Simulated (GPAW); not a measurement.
## Fitting the LDA energy curve of Pt3Ni

```yaml
crystal:
  lattice:
    - [3.85504, 0.00000, 0.00000]
    - [0.00000, 3.85504, 0.00000]
    - [0.00000, 0.00000, 3.85504]
  atoms:
    - { symbol: Pt, position: [0.50000, 0.50000, 0.00000] }
    - { symbol: Pt, position: [0.50000, 0.00000, 0.50000] }
    - { symbol: Pt, position: [0.00000, 0.50000, 0.50000] }
    - { symbol: Ni, position: [0.00000, 0.00000, 0.00000] }
```

The cell comes from a database or a generator and needn't be the stable form of this composition.

The cell was scaled at fixed shape and fractions and run with GPAW, the program's PAW data sets (release 1.2.1) made for this functional, cutoff 600 eV; LDA, k mesh 6 × 6 × 6 on the cell of 4 atoms, fermi-dirac occupations of 0.05 eV, collinear spin, ferromagnetic start, no spin-orbit coupling. Energies are those that the program minimises, any entropy of the smearing included. For a metal such a mesh isn't converged to the digits shown. The magnetic state is the one that the start led to, which needn't be the lowest.

| V (Å³/atom) | energy over the lowest row (meV/atom) |
| --- | --- |
| 13.4634 | 2.16 |
| 13.7498 | 0.00 |
| 14.0363 | 8.24 |
| 14.3227 | 25.60 |
| 14.6092 | 50.95 |
| 14.8956 | ? |
| 15.1821 | 121.70 |

Question: Fit the third-order Birch-Murnaghan form, give V0, B0 and B′, and predict the energy left open.

Answer: With y = (V0/V)^(2/3), E = E0 + (9 V0 B0/16) [(y - 1)³ B′ + (y - 1)² (6 - 4y)]. Least squares through the rows shown give V0 = 13.6615 Å³/atom, E0 = -0.51 meV, B0 = 288.8 GPa (1 eV/Å³ = 160.218 GPa) and B′ = 5.30, with a largest miss of 0.02 meV. At V = 14.8956 the form with these constants gives 83.28 meV; the run gave 83.28 meV an atom.

The LDA equation of state behind this (4 atoms in its input) took 5.7 min (wall time) on one thread of AMD EPYC 9R45 (Zen 5). The host was shared with other jobs.
